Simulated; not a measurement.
**YbNi₅, a database entry at a rescaled volume**

```xyz
6
Lattice="4.8155 0.0000 0.0000 -2.4078 4.1704 0.0000 0.0000 0.0000 3.9674" Properties=species:S:1:pos:R:3 pbc="T T T"
Ni    2.4078    0.0000    1.9837
Ni    1.2039    2.0852    1.9837
Ni   -1.2039    2.0852    1.9837
Ni   -0.0002    2.7804    0.0000
Ni    2.4075    1.3900    0.0000
Yb    0.0000    0.0000    0.0000
```

Level: PBE, no spin polarisation; 420 eV; 6×6×6 Γ-centred mesh; fermi-dirac occupations (width 0.1 eV); the program, fixed geometry.

Stress: The pressure is 3.2 GPa (compression positive), so with the atoms held at these fractions the cell would first expand. The principal stresses 0.8, 4.5, 4.5 GPa differ, so its shape would change too.
Formation energy: -0.19 eV an atom against the elements' usual phases (free molecules for gases, crystals otherwise, with no correction for O₂ or N₂), so it is bound against them; other compounds may still compete. Relaxing would lower it.
Electronic structure: It is a metal, with about 11 states/eV a cell as the mean within 0.25 eV of the Fermi level, mostly Ni d (73 %) and Yb f (22 %).
Contacts: Ni–Ni at 2.41 Å: least valence density 0.37 e/Å³ and ELF 0.26 there. Ni–Yb at 2.78 Å: least valence density 0.21 e/Å³ and ELF 0.13 there. These are pseudo-fields; inside the PAW spheres they differ from the all-electron ones.
Charges: Bader charges in e: Yb +1.41, Ni -0.28. In the mean Yb gives up most and Ni takes most.

Origin: a database entry at a rescaled volume. Caveats: no spin polarisation, so a magnetic state may lie lower; f levels without a U or exact exchange are poorly placed.

The run behind this (6 atoms in its input) took 63 s (wall time) on one thread (processor not recorded). The program was a development build.
